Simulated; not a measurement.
From the elastic tensor of ScPt at 3 GPa (stress–strain coefficients) to moduli and sound speeds

The calculation used DFT PBEsol, scalar-relativistic, plane waves, PAW. Cutoff 420 eV, 14×14×14 k-points (Γ-centred), Fermi-Dirac smearing of 0.15 eV. No spin polarisation.

The structure is cubic, space group Pm-3m (No. 221). Conventional cell: a = 3.240 Å, b = 3.240 Å, c = 3.240 Å, α = 90.00°, β = 90.00°, γ = 90.00°. Sc (site symmetry m-3m) has 8 Pt at 2.81 Å as nearest neighbours. Around Pt (site symmetry m-3m) lie 8 Sc at 2.81 Å.

In a metal, frequencies and elastic constants depend on the k mesh and the smearing, soft modes and shear constants most. Spin–orbit coupling is left out, which can shift energies with elements as heavy as these.

Relaxed-ion constants (GPa, on the Cartesian axes of the calculation):
```
205.8 143.0 143.0   0.0   0.0   0.0
143.0 205.8 143.0   0.0   0.0   0.0
143.0 143.0 205.8   0.0   0.0   0.0
  0.0   0.0   0.0  63.3   0.0   0.0
  0.0   0.0   0.0   0.0  63.3   0.0
  0.0   0.0   0.0   0.0   0.0  63.3
```

Density 11.724 g/cm³; 2 atoms in 34.00 Å³.

The values that follow are for a polycrystal of randomly turned grains, by Hill's mean where one number stands.

With S = C⁻¹: B_V = (C11+C22+C33+2(C12+C13+C23))/9, G_V = (C11+C22+C33−C12−C13−C23+3(C44+C55+C66))/15, 1/B_R = S11+S22+S33+2(S12+S13+S23), 15/G_R = 4(S11+S22+S33−S12−S13−S23)+3(S44+S55+S66); Hill is their mean. Then v_l = √((B+4G/3)/ρ), v_t = √(G/ρ), v_m = [(2/v_t³+1/v_l³)/3]^(−1/3) and Θ = (ħ/k_B)·v_m·(6π²n/V)^(1/3) for n atoms in the volume V; E = 9BG/(3B+G), ν = (3B−2G)/(2(3B+G)) and A^U = 5G_V/G_R + B_V/B_R − 6.

* Bulk modulus, Voigt / Reuss / Hill: 164.0 / 164.0 / 164.0 GPa
* Shear modulus, Voigt / Reuss / Hill: 50.5 / 45.0 / 47.8 GPa
* Young's modulus: 131 GPa
* Poisson ratio: 0.367
* Pugh ratio B/G: 3.43
* Universal anisotropy index: 0.61
* Longitudinal and transverse sound speeds: 4407 and 2019 m/s
* Debye temperature from the mean sound speed: 263 K

Cost: 1 run of about 0.48 core-minutes, on AMD EPYC 9R45 (Zen 5) (shared hosts).